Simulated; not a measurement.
**Zone-centre phonons of TaRu at 6 GPa: input and output**

These are results of DFT PBEsol, scalar-relativistic, plane waves, PAW, not measurements.

Launched with:
```bash
dft run input.yaml --threads 1 --pin off --max-ram 3072MiB --backend cpu --events-out ev --progress --plain --runs-dir out
```

Input (bare energies are in eV):
```yaml
crystal:
  lattice:
    - [3.0071408628, 0.0, 0.0]
    - [0.0, 3.0071408628, 0.0]
    - [0.0, 0.0, 3.3572623291]
  atoms:
    - { symbol: Ta, position: [0.5, 0.5, 0.5] }
    - { symbol: Ru, position: [0.0, 0.0, 0.0] }
basis:
  ecutwfc: 420
kpoints:
  mp_grid: { grid: [14, 14, 12] }
hamiltonian:
  xc: pbesol
scf:
  occupations: { method: fermi_dirac, width: 0.15 }
output:
  eigenvalues: true
phonons:
  method: dfpt
  eigenvectors: true
```

Results section of the output:
```
--- Phonons (Γ-DFPT): 4 representative perturbations + reference, on 448 of 2352 k-points (Σ response iterations 12) ---
  k mesh reduced under 8 symmetry operations, with k and −k counted as one. Each operation leaves every solved displacement unchanged or reverses it
  ASR residual: 2.266e-3 → 0.000e0 eV/Å²; symmetrization residual: 3.466e-6 eV/Å²
  ASR residual per site (eV/Å²): 1.26e-3 2.27e-3
  Γ frequencies (cm⁻¹): 0.00 0.00 0.00 161.30 163.03 163.03
  non-analytic LO–TO correction: not included (Born effective charges unavailable; polar crystals: no LO–TO splitting at Γ)
```

It took 2.5 min on 1 thread of AMD EPYC 7R43 64-Core Processor (Zen 3), on a shared host, peak memory 1.1 GiB.

In a metal, frequencies and elastic constants depend on the k mesh and the smearing, soft modes and shear constants most. Spin–orbit coupling is left out, which can shift energies with elements as heavy as these. Other phases may be more stable at this pressure.